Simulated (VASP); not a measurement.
Set up this calculation in VASP 6.6.1, as the native input.

| Property | Result |
| --- | --- |
| Task | relaxation of cell and atoms |
| Functional | PBEsol |
| Dispersion | D4 |
| Potentials or basis | VASP PAW PBE potentials, release 64 (Ga_d, P) |
| Cutoff | 600 eV |
| k mesh | 8 × 8 × 4 |
| Occupations | fermi-dirac, width 0.05 eV |
| Spin | no spin polarisation |
| Further INCAR settings | ALGO = Fast; EDIFF = 1e-06; IBRION = 2; EDIFFG = -0.005; NSW = 60; ISIF = 3 |

The structure of GaP lies in POSCAR:

```
GaP
1.0
    3.8417188846      0.0000000000      0.0000000000
   -1.9208594423      3.3270261483      0.0000000000
    0.0000000000      0.0000000000      6.3329327300
Ga P
2 2
Direct
    0.3333333333      0.6666666667      0.0000544900
    0.6666666667      0.3333333333      0.5000544900
    0.3333333333      0.6666666667      0.3739455100
    0.6666666667      0.3333333333      0.8739455100
```

Measurements of this composition are mostly on another form, of space group No. 216.

One way to write it, as run:

INCAR

```
ALGO     = Fast           # electronic algorithm
EDIFF    = 1E-6           # SCF threshold, eV
EDIFFG   = -0.005         # ionic threshold
ENCUT    = 600            # plane-wave cutoff, eV
GGA      = PS             # functional
IBRION   = 2              # ionic algorithm
ISIF     = 3              # what is computed and relaxed
ISMEAR   = -1             # smearing method
IVDW     = 13             # dispersion correction
LASPH    = True           # aspherical terms in the spheres
LCHARG   = False          # write CHGCAR
LREAL    = False          # projectors in reciprocal space
LWAVE    = False          # write WAVECAR
NELM     = 80             # most SCF steps
NSW      = 60             # ionic steps
PREC     = Accurate       # precision mode
SIGMA    = 0.05           # smearing width, eV
```

KPOINTS

```
k-points
0
Gamma
  8 8 4
```

Potentials or basis: VASP PAW PBE potentials, release 64 (Ga_d, P).

The run is started by

```bash
$ cat potpaw_PBE.64/Ga_d/POTCAR potpaw_PBE.64/P/POTCAR > POTCAR
$ mpirun -np 1 vasp_std > vasp.out
```

Results of the run:

The relaxed volume is 19.67 Å³/atom, the relaxed cell is a = 3.806 Å, b = 3.806 Å, c = 6.273 Å, α = 90.00°, β = 90.00°, γ = 120.00° and the space group after relaxing (to 0.05 Å) is P6_3mc (No. 186). The energy gained by relaxing is 4.4 meV/atom and the ionic steps are 8. The pressure after relaxing is 0.0 GPa, the band gap on the k mesh is 1.35 eV, direct and the dispersion energy per atom is -0.243 eV.

Caveat: the PAW data sets were made with another functional, which shifts forces and pressure a little.

Run time: 2.4 min on 1 thread of Intel(R) Xeon(R) 6975P-C (Granite Rapids) (shared host), peak memory 0.26 GiB.
